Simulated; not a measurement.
Superlattices of relaxed bulk Ti3AlC (Pm-3m, 14.60 Å³/atom, gap on the mesh 0.00 eV) and Ti3AlN in the same structure; m/n counts planes of the exchanged element, first for Ti3AlC. Cell and atoms are relaxed, and the formation energy counts from both relaxed end members. The symmetry kept rules out tilted octahedra and polar shifts, which can change energies and order.

Computed with an electronic-structure code, DFT PBE, scalar-relativistic, plane waves, PAW.

Cutoff 420 eV, Gaussian smearing of 0.10 eV, energies at zero smearing, symmetry of each start kept, no spin polarisation.

```tsv
start	atoms	k mesh	formation energy (meV/atom)	volume (Å³/atom)
1/3 along [001]	20	8×8×2	-0.3	14.19
2/1 along [001]	15	8×8×4	-0.3	14.41
1/2 along [111]	15	6×6×6	-0.2	14.23
```

Zero in every row: gap on the mesh (eV).

Spin polarisation was left out, and a magnetic state may lie lower.

Small energy differences in metals hang on the k mesh (about 10 mJ/m² or 1 to 2 meV/atom on the mesh of the relaxation).

Cost: 3 runs of about 8.3 core-minutes in all, on Intel Xeon 6975P-C (Granite Rapids) (shared hosts).